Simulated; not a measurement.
The cell is COD entry 4343683, as deposited and not checked against the literature; nothing was relaxed.

ScCl: DFT, PBE, all-electron LAPW, scalar-relativistic.

```yaml
crystal:
  lattice:
    - [1.7365008168, 1.002569214, 8.90333]
    - [-1.7365008168, 1.002569214, 8.90333]
    - [0.0, -2.0051384281, 8.90333]
  atoms:
    - { symbol: Sc, position: [0.2137, 0.2137, 0.2137] }
    - { symbol: Sc, position: [0.7863, 0.7863, 0.7863] }
    - { symbol: Cl, position: [0.3914, 0.3914, 0.3914] }
    - { symbol: Cl, position: [0.6086, 0.6086, 0.6086] }
kpoints:
  mp_grid: { grid: [10, 10, 10] }
  band_path:
    path:
      - [0.0, 0.0, 0.0]
      - [0.5, 0.5, 0.5]
      - [0.8248799117, 0.1751200883, 0.5]
      - [0.5, -0.1751200883, 0.1751200883]
      - [0.5, 0.0, 0.0]
      - [0.0, 0.0, 0.0]
      - [0.3375600441, -0.3375600441, 0.0]
      - [0.6624399559, 0.0, 0.3375600441]
      - [0.5, 0.0, 0.5]
    npoints: 8
scf:
  occupations: { method: fermi_dirac, width: 0.02 }
hamiltonian:
  xc: pbe
  pseudopotentials: { kind: all_electron, lapw: { basis_error: 0.0005 } }
output:
  forces: true
  stress: true
  eigenvalues: true
  populations: true
  dos: { projected: true, de: 0.2, e_range: [-14, 8] }
```

Output:

```
Sc: projections on atomic orbitals take those of the free atom 1s2 2s2 2p6 3s2 3p6 3d1 4s2, of charge +0.00 (hamiltonian.pseudopotentials.projection_atoms)
Cl: projections on atomic orbitals take those of the free atom 1s2 2s2 2p6 3s2 3p5, of charge +0.00 (hamiltonian.pseudopotentials.projection_atoms)
LAPW: plane waves up to 7.989 Å⁻¹, error target 5.0e-4 eV per atom; small_component_spin mean_spin; Cl in spheres of 1.199 Å, 15 of its electrons in bands, Dirac shells []; Sc in spheres of 1.394 Å, 11 of its electrons in bands, Dirac shells []
Engine: dft
Pseudopotentials: kind: all_electron
Pseudopotential: Sc, LAPW, valence charge 11, Koelling and Harmon's equation, gaussian nucleus
Pseudopotential: Cl, LAPW, valence charge 15, Koelling and Harmon's equation, gaussian nucleus
Functional definition: PBE
  parameter kappa = 0.804
  parameter beta = 0.06672455060314922
  exchange = pbe_x(kappa = kappa, mu = beta*pi^2/3)
  correlation = pbe_c(beta = beta)
Crystal: 4 atoms, lattice volume = 93.002 Å³
Basis set: ecut = 243.1543871113891 eV, 827 PW (Γ), FFT grids on a1−a3, a2−a3, a3, exchange–correlation at level 2
Bands: 32, of which v1, the nominal top of the filled ones, is band 26 counted from 1 (25 counted from 0)
Symmetry: 12 space group operations
Space group: R-3m (ITA 166), of the structure as read, at distance tolerance 4.5e-5 Å
k-points: 116 of 1000
Non-local potential: Sc, projectors of the file, none
Non-local potential: Cl, projectors of the file, none
Initial density: superposition of atomic densities (chi_scale 0.1, normalization cell, long waves of neutral atoms (reshape's long-wave potential 3.10 eV rms, cloud 2.72 Å wide))
Initial wavefunctions: plane waves of lowest kinetic energy (no species holds an atomic orbital)
Functional: x = pbe(κ = 0.804, μ = 0.2195149727645171), c = pbe(β = 0.06672455060314922)
iter 1 solved again at ethr=4.28e-3 eV; its pass at ethr=1.00e-1 eV (dr2=2.23e0 eV) is discarded
SCF iter   1: F=—  HF=-66713.318293 eV  |F-HF|=—  |Δ(HF+E_count)|=         —  Δρ=2.56e-2  dr2=2.23e0  ethr=4.28e-3  ⟨swp⟩=2.0  Hψ=25917  notcnv=0
preconditioner: auto → LDOS  [metal: Δε(μ)=0.002 eV  Ē_g=8.157 eV  σ=0.020 eV  W_gap=0.02  n_scr=30 (ndim 8)  ℏωp=17.2 eV  f_vac=0.051  D(μ)=9.52/eV (n_scr^D=138)  β→1.0]
SCF iter   2: F=—  HF=-66712.907857 eV  |F-HF|=—  |Δ(HF+E_count)|=   4.10e-1  Δρ=1.58e-2  dr2=2.56e-1  ethr=4.28e-3  ⟨swp⟩=3.0  Hψ=13660  notcnv=0
SCF iter   3: F=—  HF=-66712.776650 eV  |F-HF|=—  |Δ(HF+E_count)|=   1.31e-1  Δρ=5.91e-3  dr2=1.82e-1  ethr=4.93e-4  ⟨swp⟩=3.0  Hψ=13740  notcnv=0
SCF iter   4: F=—  HF=-66712.766203 eV  |F-HF|=—  |Δ(HF+E_count)|=         —  Δρ=2.97e-3  dr2=5.09e-2  ethr=3.50e-4  ⟨swp⟩=2.0  Hψ=12137  notcnv=0
the basis was enlarged: its passes take 710.9 KiB over the memory plan, 1 of 1 planned eigensolver slots
iter 5 solved again at ethr=8.90e-6 eV; its pass at ethr=9.79e-5 eV (dr2=4.63e-3 eV) is discarded
SCF iter   5: F=—  HF=-66712.760420 eV  |F-HF|=—  |Δ(HF+E_count)|=   5.78e-3  Δρ=1.29e-3  dr2=4.61e-3  ethr=8.90e-6  ⟨swp⟩=2.0  Hψ=20227  notcnv=0
SCF iter   6: F=—  HF=-66712.759042 eV  |F-HF|=—  |Δ(HF+E_count)|=   1.38e-3  Δρ=5.88e-4  dr2=3.11e-4  ethr=8.87e-6  ⟨swp⟩=2.5  Hψ=12244  notcnv=0
SCF iter   7: F=—  HF=-66712.759194 eV  |F-HF|=—  |Δ(HF+E_count)|=   1.52e-4  Δρ=2.00e-4  dr2=2.01e-5  ethr=5.99e-7  ⟨swp⟩=3.0  Hψ=11812  notcnv=0
SCF iter   8: F=—  HF=-66712.759206 eV  |F-HF|=—  |Δ(HF+E_count)|=   1.17e-5  Δρ=9.80e-5  dr2=3.25e-6  ethr=3.87e-8  ⟨swp⟩=3.0  Hψ=12391  notcnv=0
SCF iter   9: F=—  HF=-66712.759211 eV  |F-HF|=—  |Δ(HF+E_count)|=   5.82e-6  Δρ=3.59e-5  dr2=4.71e-7  ethr=6.25e-9  ⟨swp⟩=3.0  Hψ=11821  notcnv=0
SCF iter  10: F=-66712.759212 eV  HF=-66712.759212 eV  |F-HF|=9.12e-8  |Δ(HF+E_count)|=   7.15e-7  Δρ=1.44e-5  dr2=6.67e-8  ethr=9.05e-10  ⟨swp⟩=3.0  Hψ=11802  notcnv=0
SCF 1 converged in 10 iterations: F = -66712.759212 eV  dr2 = 6.67e-8
NSCF: frozen V_eff on 65 k-points
SCF converged after 10 iterations
Free energy (F): -66712.759212 eV
Harris-Foulkes:  -66712.759212 eV  (|F-HF|=9.12e-8)
Internal energy: -66712.740447 eV  (E = F + TS)
E sigma→0 (E₀):  -66712.749830 eV
Entropy (-TS):   -0.018765 eV (-4.691 meV/atom)
Fermi energy:    7.923712 eV
--- Per-component energies (eV) ---
  E_band       = -3478.539369
  E_kinetic    = 67205.986882
  E_xc         = -3662.998664
  E_electrostatic = -130255.728665  (all electrons and nuclei)
  E_smearing   = -0.018765  (= −TS)
  E_closure    = 0.000000  (closes the sum)
  E_atoms      = -66694.440683  (free atoms, spherical and without spin; not in F)
  Σ components = -66712.759212   (vs F -66712.759212, Δ=0.00e0)
  Basis errors (estimates in eV, not in F): energy 1.8e-4 per atom: plane waves 1.5e-4 (8.5e-5 summed), levels above the bands 1.5e-51, relativity 3.1e-8, radial functions 2.4e-5, core shells 4.3e-7; eigenvalues (radial functions only) 5.6e-7; not estimated: angular momenta, meshes, grids; target (lapw.basis_error) 5.0e-4; muffin-tin radii Cl 1.199 Å, Sc 1.394 Å
--- Forces (eV/Å), atoms counted from 1 ---
  atom   1  Sc     0.00000000    -0.00000000     0.30588247
  atom   2  Sc     0.00000000     0.00000000    -0.30588247
  atom   3  Cl     0.00000000    -0.00000000     0.23847936
  atom   4  Cl     0.00000000     0.00000000    -0.23847936
  max |Σ_I F_I| component: 0.00e0 eV/Å
--- Stress (GPa, compression-positive) ---
        1.168378       0.000000       0.000000
        0.000000       1.168378       0.000000
        0.000000       0.000000       0.685986
  P = ⅓ Tr σ = 1.0076 GPa (10.076 kbar)
--- Band table (eV; the first three rows and the last of 116) ---
  k-point 0: bands = ["-239.4722", "-239.4722", "-178.3894", "-178.3894", "-178.3791", "-178.3791", "-178.3791", "-178.3791", "-41.7793", "-41.7455", "-20.4906", "-20.3263", "-20.3263", "-20.2975", "-20.2887", "-20.2887", "-8.9411", "-8.7490", "1.7476", "2.9018", "4.1782", "4.1782", "4.2725", "4.2725", "5.7888", "8.1529", "9.3734", "9.3734", "9.5379", "9.8167", "9.8167", "10.1796"]
  k-point 1: bands = ["-239.4722", "-239.4722", "-178.3894", "-178.3894", "-178.3791", "-178.3791", "-178.3791", "-178.3791", "-41.7768", "-41.7445", "-20.4837", "-20.3551", "-20.3316", "-20.3065", "-20.2914", "-20.2860", "-8.8923", "-8.7089", "1.8526", "2.9520", "3.8820", "3.9251", "4.1207", "4.2275", "5.9665", "8.0855", "9.1578", "9.4005", "9.5895", "9.8785", "9.9001", "10.1913"]
  k-point 2: bands = ["-239.4722", "-239.4722", "-178.3894", "-178.3894", "-178.3791", "-178.3791", "-178.3791", "-178.3791", "-41.7700", "-41.7419", "-20.4676", "-20.4082", "-20.3490", "-20.3450", "-20.2988", "-20.2796", "-8.7605", "-8.6022", "2.1259", "3.0226", "3.1954", "3.2831", "3.9801", "4.1047", "6.2710", "7.9563", "8.7174", "9.5229", "9.5243", "10.0433", "10.1420", "10.3826"]
  k-point 115: bands = ["-239.4722", "-239.4722", "-178.3894", "-178.3894", "-178.3791", "-178.3791", "-178.3791", "-178.3791", "-41.7793", "-41.7455", "-20.4905", "-20.3263", "-20.3263", "-20.2976", "-20.2887", "-20.2887", "-8.9281", "-8.7629", "2.0052", "2.4874", "4.2050", "4.2050", "4.2447", "4.2447", "6.2192", "7.8447", "9.3552", "9.3552", "9.5561", "9.8472", "9.8472", "10.1713"]
--- Löwdin populations: 4 sites ---
  site symbol       q [e]
     0     Sc     20.5245
     1     Sc     20.5245
     2     Cl     17.3027
     3     Cl     17.3027
  spilling = 0.004545 (of n_electrons = 76.000000)
```

populations.tsv:

```
# site	symbol	l	j	q
# orbitals = lowdin
# n_electrons = 76.000000
# spilling = 0.004545
# projection_atom_Sc: 1s2 2s2 2p6 3s2 3p6 3d1 4s2
# projection_atom_Cl: 1s2 2s2 2p6 3s2 3p5
0	Sc	0_1S	-	1.999988
0	Sc	0_2S	-	1.999266
0	Sc	0_3S	-	1.978928
0	Sc	0_4S	-	0.731007
0	Sc	1_2P	-	5.999988
0	Sc	1_3P	-	5.994603
0	Sc	2_3D	-	1.820744
1	Sc	0_1S	-	1.999988
1	Sc	0_2S	-	1.999266
1	Sc	0_3S	-	1.978928
1	Sc	0_4S	-	0.731007
1	Sc	1_2P	-	5.999988
1	Sc	1_3P	-	5.994603
1	Sc	2_3D	-	1.820744
2	Cl	0_1S	-	1.999951
2	Cl	0_2S	-	1.996720
2	Cl	0_3S	-	1.880182
2	Cl	1_2P	-	5.999706
2	Cl	1_3P	-	5.426190
3	Cl	0_1S	-	1.999951
3	Cl	0_2S	-	1.996720
3	Cl	0_3S	-	1.880182
3	Cl	1_2P	-	5.999706
3	Cl	1_3P	-	5.426190
```

The run behind this (4 atoms in its input) took 73 s of wall time on one thread (processor not recorded). The program was a development build.
